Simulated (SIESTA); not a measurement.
Ni in SIESTA: the effect of strain zz

Ni:

```xyz
1
Lattice="0.0000 1.7376 1.6681 1.7376 0.0000 1.6681 1.7376 1.7376 0.0000" Properties=species:S:1:pos:R:3 pbc="T T T"
Ni    0.0000    0.0000    0.0000
```

The cell isn't the ideal one: cell strained along z.

Alike in all runs:

```yaml
Program: SIESTA 5.4.2
Task: band structure
Functional: PBEsol
Potentials_or_basis: PseudoDojo 0.4 standard (PBEsol files)
Basis: DZP (energy shift 0.003 Ry; two zetas on semicore shells)
Grid_cutoff: 800 Ry
Energy_shift: 0.003 Ry
k_mesh: 13 × 13 × 13
Occupations: fermi-dirac, width 0.05 eV
Spin: collinear spin, ferromagnetic start
Starting_moments: "[1.0] μB"
```

| strain zz | pressure (GPa) |
| --- | --- |
| -0.04 | ? |
| -0.02 | 1.6 |
| 0 | -2.2 |
| 0.02 | -7.0 |
| 0.04 | -10.9 |

**Question.** What does the run with strain zz -0.04 give?

**Answer.** Pressure 7.8 GPa.

Worked out: A parabola through the other rows of the pressure, of slope -205 GPa per unit of strain zz there, extrapolates to 5.8 GPa, against the run's 7.8.

Caveats: short orbitals over semicore shells can move pressures by several GPa; the basis of atomic orbitals isn't converged, which shifts pressures, moduli and gaps.

Runs at the PBE level aren't shown here.

Timing: 5 timed runs behind this (PBEsol band structure) needed 78 to 91 s of wall time each (median 80 s), on one thread of Intel Xeon Platinum 8259CL (Skylake/Cascade Lake). Launch command of the longest: `siesta Ni.fdf > Ni.out 2>&1`. The hosts were shared with other jobs.
